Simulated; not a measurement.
**LDA, PBE, PBEsol and r²SCAN on HgTe**

```xyz
2
Lattice="0.0000 2.9215 2.9215 2.9215 0.0000 2.9215 2.9215 2.9215 0.0000" Properties=species:S:1:pos:R:3 pbc="T T T"
Hg    0.0000    0.0000    0.0000
Te    2.9215    2.9215    2.9215
```

Atoms are numbered in the order listed.

The geometry is COD entry 1538296, unchecked; take it as a test cell.

No spin–orbit coupling, which matters for the heavy atoms here.

One fixed cell is solved with several functionals by all-electron LAPW, scalar-relativistically. A positive pressure means that the functional wants a larger cell.

Sampling and basis: a Γ-centred 12×12×12 k mesh, Fermi–Dirac smearing of 0.08 eV, basis error target 1 meV/atom, no spin polarisation.

```csv
setting,P (GPa),"lowest level at Γ above −25 eV, from the valence-band top or, without a gap, the Fermi level (eV)"
PBE,10.45,-13.02
LDA,3.92,-13.06
PBEsol,6.07,-13.04
r²SCAN,9.31,-13.51
```

Run times: 4 timed runs behind this (inputs of 2 atoms) took 19 to 49 s of wall time each, on one thread of Intel Xeon Platinum 8488C (Sapphire Rapids), where recorded. Some hosts were shared, and the program was a development build.
